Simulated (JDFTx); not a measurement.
# BiClO (P4/nmm) in JDFTx: band structure with LDA

Aim: the band structure of BiClO with LDA.

Everything below comes from runs of JDFTx 1.7.0 (patched build). Logs are shortened: lines on timing, memory, paths and dates and some standing lists are left out, and cuts for length are marked. The log counts tension as positive stress, the text compression.

## Step 1: The structure

Symmetry: P4/nmm, No. 129, tetragonal system. The conventional cell has a = 3.886 Å, b = 3.886 Å, c = 7.349 Å, α = 90.00°, β = 90.00°, γ = 90.00°. Around Bi (site symmetry 4mm) lie 4 O at 2.31 Å. Cl (site symmetry 4mm) is surrounded by 5 Bi at 3.06 to 3.50 Å and 4 O at 3.24 Å and 4 Cl at 3.50 Å. O (site symmetry -4m2) is surrounded by 4 Bi at 2.31 Å.

## Step 2: Band structure, LDA

Input file bands.in:

```
lattice \
    7.3425497545     0.0000000000     0.0000000000 \
    0.0000000000     7.3425497545     0.0000000000 \
    0.0000000000     0.0000000000    13.8874083173
coords-type Cartesian
ion Bi     0.0000000000     3.6712748772     9.3178954846 1
ion Bi     3.6712748772     0.0000000000     4.5695128327 1
ion Cl     3.6712748772     0.0000000000    11.8431818130 1
ion Cl     0.0000000000     3.6712748772     2.0442265043 1
ion O      3.6712748772     3.6712748772     6.9437041586 1
ion O      0.0000000000     0.0000000000     6.9437041586 1

ion-species pseudo/Bi.upf
ion-species pseudo/Cl.upf
ion-species pseudo/O.upf
elec-cutoff 42 336
elec-ex-corr lda-PW
elec-smearing Fermi 0.0018374661
elec-n-bands 37
electronic-minimize nIterations 30 energyDiffThreshold 1e-06
davidson-band-ratio 1.3
forces-output-coords Cartesian
include path.kpoints
symmetries none
fix-electron-density run.$VAR

dump-name bands.$VAR
dump End Ecomponents EigStats BandEigs Kpoints Forces
```

Input file path.kpoints:

```
kpoint +0.0000000000 +0.0000000000 +0.0000000000 0.020000000000
kpoint +0.0000000000 +0.1000000000 +0.0000000000 0.020000000000
kpoint +0.0000000000 +0.2000000000 +0.0000000000 0.020000000000
kpoint +0.0000000000 +0.3000000000 +0.0000000000 0.020000000000
kpoint +0.0000000000 +0.4000000000 +0.0000000000 0.020000000000
kpoint +0.0000000000 +0.5000000000 +0.0000000000 0.020000000000
kpoint +0.1000000000 +0.5000000000 +0.0000000000 0.020000000000
kpoint +0.2000000000 +0.5000000000 +0.0000000000 0.020000000000
kpoint +0.3000000000 +0.5000000000 +0.0000000000 0.020000000000
kpoint +0.4000000000 +0.5000000000 +0.0000000000 0.020000000000
kpoint +0.5000000000 +0.5000000000 +0.0000000000 0.020000000000
kpoint +0.4375000000 +0.4375000000 +0.0000000000 0.020000000000
kpoint +0.3750000000 +0.3750000000 +0.0000000000 0.020000000000
kpoint +0.3125000000 +0.3125000000 +0.0000000000 0.020000000000
kpoint +0.2500000000 +0.2500000000 +0.0000000000 0.020000000000
kpoint +0.1875000000 +0.1875000000 +0.0000000000 0.020000000000
kpoint +0.1250000000 +0.1250000000 +0.0000000000 0.020000000000
kpoint +0.0625000000 +0.0625000000 +0.0000000000 0.020000000000
kpoint +0.0000000000 +0.0000000000 +0.0000000000 0.020000000000
kpoint +0.0000000000 +0.0000000000 +0.2500000000 0.020000000000
kpoint +0.0000000000 +0.0000000000 +0.5000000000 0.020000000000
kpoint +0.0000000000 +0.0833333333 +0.5000000000 0.020000000000
kpoint +0.0000000000 +0.1666666667 +0.5000000000 0.020000000000
kpoint +0.0000000000 +0.2500000000 +0.5000000000 0.020000000000
kpoint +0.0000000000 +0.3333333333 +0.5000000000 0.020000000000
kpoint +0.0000000000 +0.4166666667 +0.5000000000 0.020000000000
kpoint +0.0000000000 +0.5000000000 +0.5000000000 0.020000000000
kpoint +0.0833333333 +0.5000000000 +0.5000000000 0.020000000000
kpoint +0.1666666667 +0.5000000000 +0.5000000000 0.020000000000
kpoint +0.2500000000 +0.5000000000 +0.5000000000 0.020000000000
kpoint +0.3333333333 +0.5000000000 +0.5000000000 0.020000000000
kpoint +0.4166666667 +0.5000000000 +0.5000000000 0.020000000000
kpoint +0.5000000000 +0.5000000000 +0.5000000000 0.020000000000
kpoint +0.4444444444 +0.4444444444 +0.5000000000 0.020000000000
kpoint +0.3888888889 +0.3888888889 +0.5000000000 0.020000000000
kpoint +0.3333333333 +0.3333333333 +0.5000000000 0.020000000000
kpoint +0.2777777778 +0.2777777778 +0.5000000000 0.020000000000
kpoint +0.2222222222 +0.2222222222 +0.5000000000 0.020000000000
kpoint +0.1666666667 +0.1666666667 +0.5000000000 0.020000000000
kpoint +0.1111111111 +0.1111111111 +0.5000000000 0.020000000000
kpoint +0.0555555556 +0.0555555556 +0.5000000000 0.020000000000
kpoint +0.0000000000 +0.0000000000 +0.5000000000 0.020000000000
kpoint +0.0000000000 +0.5000000000 +0.0000000000 0.020000000000
kpoint +0.0000000000 +0.5000000000 +0.1666666667 0.020000000000
kpoint +0.0000000000 +0.5000000000 +0.3333333333 0.020000000000
kpoint +0.0000000000 +0.5000000000 +0.5000000000 0.020000000000
kpoint +0.5000000000 +0.5000000000 +0.0000000000 0.020000000000
kpoint +0.5000000000 +0.5000000000 +0.1666666667 0.020000000000
kpoint +0.5000000000 +0.5000000000 +0.3333333333 0.020000000000
kpoint +0.5000000000 +0.5000000000 +0.5000000000 0.020000000000
```

Potentials or basis: PseudoDojo-SR-LDA-0.4.1-standard with smoothed tails.

Launch:

```
$ jdftx -c 2 -i bands.in -o bands.out
```

Output:

```text
*************** JDFTx 1.7.0 (patched build) ***************

Input parsed successfully to the following command list (including defaults):
[... the input with its defaults ...]

---------- Initializing the Grid ----------
R =
[      7.34255            0            0  ]
[            0      7.34255            0  ]
[            0            0      13.8874  ]
unit cell volume = 748.712
G =
[   0.855723          0          0  ]
[          0   0.855723          0  ]
[          0          0   0.452438  ]
Minimum fftbox size, Smin = [  64  64  116  ]
Chosen fftbox size, S = [  64  64  120  ]

---------- Initializing tighter grid for wavefunction operations ----------
R =
[      7.34255            0            0  ]
[            0      7.34255            0  ]
[            0            0      13.8874  ]
unit cell volume = 748.712
G =
[   0.855723          0          0  ]
[          0   0.855723          0  ]
[          0          0   0.452438  ]
Minimum fftbox size, Smin = [  44  44  84  ]
Chosen fftbox size, S = [  48  48  84  ]

---------- Exchange Correlation functional ----------
Initalized Slater LDA exchange.
Initalized Perdew-Wang LDA correlation.

---------- Setting up pseudopotentials ----------
Width of ionic core gaussian charges (only for fluid interactions / plotting) set to 0

Reading pseudopotential file 'pseudo/Bi.upf':
  'Bi' pseudopotential, 'SLA  PW   NOGX NOGC' functional
  Generated using ONCVPSP code by D. R. Hamann
  15 valence electrons, 3 orbitals, 6 projectors, 1001 radial grid points, with lMax = 2
    5D    l: 2   occupation: 10.0   eigenvalue: -0.999159
    6S    l: 0   occupation:  2.0   eigenvalue: -0.542357
    6P    l: 1   occupation:  3.0   eigenvalue: -0.175243
  Core radius for overlap checks: 2.36 bohrs.

Reading pseudopotential file 'pseudo/Cl.upf':
  'Cl' pseudopotential, 'SLA  PW   NOGX NOGC' functional
  Generated using ONCVPSP code by D. R. Hamann
  7 valence electrons, 2 orbitals, 6 projectors, 1001 radial grid points, with lMax = 2
    3S    l: 0   occupation:  2.0   eigenvalue: -0.760433
    3P    l: 1   occupation:  5.0   eigenvalue: -0.319777
  Core radius for overlap checks: 1.71 bohrs.

Reading pseudopotential file 'pseudo/O.upf':
  'O' pseudopotential, 'SLA  PW   NOGX NOGC' functional
  Generated using ONCVPSP code by D. R. Hamann
  6 valence electrons, 2 orbitals, 5 projectors, 926 radial grid points, with lMax = 2
    2S    l: 0   occupation:  2.0   eigenvalue: -0.872925
    2P    l: 1   occupation:  4.0   eigenvalue: -0.338004
  Core radius for overlap checks: 1.39 bohrs.

Initialized 3 species with 6 total atoms.

Folded 50 k-points by 1x1x1 to 50 k-points.

---------- Setting up k-points, bands, fillings ----------
No reducable k-points.
Computing the number of bands and number of electrons
Calculating initial fillings.
nElectrons:  56.000000   nBands: 37   nStates: 50

----- Setting up reduced wavefunction bases (one per k-point) -----
average nbasis = 9733.580 , ideal nbasis = 9733.812

---------- Setting up ewald sum ----------
Optimum gaussian width for ewald sums = 2.687344 bohr.
Real space sum over 847 unit cells with max indices [  5  5  3  ]
Reciprocal space sum over 3211 terms with max indices [  6  6  9  ]

---------- Allocating electronic variables ----------
Reading n from file 'run.n' ... done
Initializing wave functions:  linear combination of atomic orbitals
Note: number of bands (37) exceeds available atomic orbitals (34)

----------- Band structure minimization -------------
Minimization will be done independently for each quantum number.

---- Minimization of quantum number:     0  [ +0.0000000 +0.0000000 +0.0000000 ]  0.040000000 ----
BandDavidson: Iter:   0  Eband: +0.079357866306603
BandDavidson: Iter:   1  Eband: +0.048071032657300  dEband: -3.128683e-02
BandDavidson: Iter:   2  Eband: +0.043071189719118  dEband: -4.999843e-03
BandDavidson: Iter:   3  Eband: +0.041861025600865  dEband: -1.210164e-03
[... 867 lines of inner loops ...]
BandDavidson: Iter:  11  Eband: +0.043403376539030  dEband: -1.009647e-06
BandDavidson: Iter:  12  Eband: +0.043402845344594  dEband: -5.311944e-07
BandDavidson: Converged (dEband<1.000000e-06)
	FillingsUpdate:  mu: +0.329959802  nElectrons: 56.000000

Dumping 'bands.eigStats' ...
	eMin: -0.516343 at state 0 ( [ +0.000000 +0.000000 +0.000000 ] spin 0 )
	HOMO: +0.283365 at state 25 ( [ +0.000000 +0.416667 +0.500000 ] spin 0 )
	mu  : +0.329960
	LUMO: +0.374466 at state 41 ( [ +0.000000 +0.000000 +0.500000 ] spin 0 )
	eMax: +0.690361 at state 30 ( [ +0.333333 +0.500000 +0.500000 ] spin 0 )
	HOMO-LUMO gap: +0.091101
	Optical gap  : +0.104549 at state 41 ( [ +0.000000 +0.000000 +0.500000 ] spin 0 )
Done!
[note: mu, HOMO and LUMO in a band run belong to the points of the path alone and aren't those of the crystal]
```

It took 2.1 min on 2 threads of Arm Neoverse V2, shared host; peak memory 0.41 GiB.

Results:

| Property | Result |
| --- | --- |
| Band gap along the path | 2.48 eV, indirect (least direct gap 2.84 eV) |

Levels at the corners of the path, in eV from the valence-band top:
| point | band 25 | band 26 | band 27 | band 28 | band 29 | band 30 | band 31 | band 32 |
| --- | --- | --- | --- | --- | --- | --- | --- | --- |
| Γ | -1.04 | -1.04 | -0.99 | -0.80 | 2.97 | 3.65 | 5.20 | 5.20 |
| X | -0.90 | -0.90 | -0.10 | -0.10 | 4.48 | 4.48 | 5.09 | 5.09 |
| M | -0.70 | -0.70 | -0.66 | -0.66 | 4.00 | 4.00 | 5.68 | 5.68 |
| Γ | -1.04 | -1.04 | -0.99 | -0.80 | 2.97 | 3.65 | 5.20 | 5.20 |
| Z | -0.76 | -0.76 | -0.40 | -0.37 | 2.48 | 2.81 | 5.22 | 5.22 |
| R | -0.70 | -0.70 | -0.08 | -0.08 | 4.27 | 4.27 | 5.17 | 5.17 |
| A | -1.39 | -1.39 | -0.66 | -0.66 | 4.42 | 4.42 | 5.92 | 5.92 |
| Z | -0.76 | -0.76 | -0.40 | -0.37 | 2.48 | 2.81 | 5.22 | 5.22 |
| X | -0.90 | -0.90 | -0.10 | -0.10 | 4.48 | 4.48 | 5.09 | 5.09 |
| R | -0.70 | -0.70 | -0.08 | -0.08 | 4.27 | 4.27 | 5.17 | 5.17 |
| M | -0.70 | -0.70 | -0.66 | -0.66 | 4.00 | 4.00 | 5.68 | 5.68 |
| A | -1.39 | -1.39 | -0.66 | -0.66 | 4.42 | 4.42 | 5.92 | 5.92 |

Caveat: the k mesh is coarse (spacing up to 0.54 Å⁻¹), so the values aren't converged; spin-orbit coupling is left out, which moves the levels of the heavy elements.
